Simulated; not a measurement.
Runs of the program on NbB2. Symmetry: P6/mmm, No. 191, hexagonal system. The conventional cell has a = 3.086 Å, b = 3.086 Å, c = 3.306 Å, α = 90.00°, β = 90.00°, γ = 120.00°. Nb (site symmetry 6/mmm) is surrounded by 12 B at 2.43 Å. Around B (site symmetry -6m2) lie 3 B at 1.78 Å.

```csv
task,level,potentials or basis,spin,U,k mesh,cutoff (eV),smearing,double counting,hubbard projectors,other keys,mesh quality,gap on the mesh (eV),pressure (GPa)
projected density of states,PBE0+D4,built-in PAW,"SOC, no magnetisation",-,6 × 6 × 5,420,gaussian 0.15 eV,-,-,crystal.symmetry = detect False; scf.initial_density.chi_scale = 0.1,coarse,none,-6.1
single point,revPBE+D3(BJ),built-in PAW,"SOC, no magnetisation",-,10 × 10 × 8,420,gaussian 0.05 eV,-,-,-,not flagged,none,(a)
electron localisation function,r2SCAN+rVV10+U,built-in PAW earlier set,off,Nb d U = 6.0 eV,10 × 10 × 8,710,tetrahedron,fll,ortho-atomic (the default),"hamiltonian.hubbard = {"sites": [{"species": "Nb", "l": "d", "u_eff": ",not flagged,none,5.8
single point,revPBE+U,PseudoDojo standard (PBE files),"SOC, no magnetisation",Nb d U = 4.5 eV,10 × 10 × 8,1116,gaussian 0.1 eV,fll (the default),atomic,-,not flagged,none,-0.5
```

Alike in all rows: cell as given.

Q: Estimate the missing entries.

A: (a) -6.4.

Caveats: some runs use coarse meshes; pairwise dispersion overbinds metals, which lowers pressure and volume (some runs); the PAW data sets come from PBE, with cores solved anew for the run's functional, which leaves a small shift of forces and pressure (some runs); U without spin polarisation on a metal has little footing (some runs); the U is typed as a test and isn't derived for this compound (some runs); the thresholds are loose for stress (some runs); with tetrahedron occupations forces and stress needn't match the slope of the energy (some runs); the potentials were made for another functional, which shifts forces and pressure (some runs).

A k mesh can miss the band edges, and rows without SOC leave out spin-orbit coupling on Nb.

A gap of «none» marks a metal or a gap under the smearing width.

Runs at the PBE level aren't shown here.

Time and hardware: 4 timed runs behind this (inputs of 3 atoms) needed 2.8 s to 3.8 min of wall time each, on 2 threads of Arm Neoverse V2 or Intel Xeon Platinum 8488C (Sapphire Rapids). For example: revPBE+D3(BJ) single point with spin-orbit coupling, 2.8 s; revPBE+U single point with spin-orbit coupling, 13 s. Launch command: `dft run input.yaml --threads 2 --pin off --max-ram 5120MiB --backend cpu --events-out ev --progress --plain --runs-dir out`. Each time covers all that its run computed. The hosts were shared with other jobs. The program was a development build.
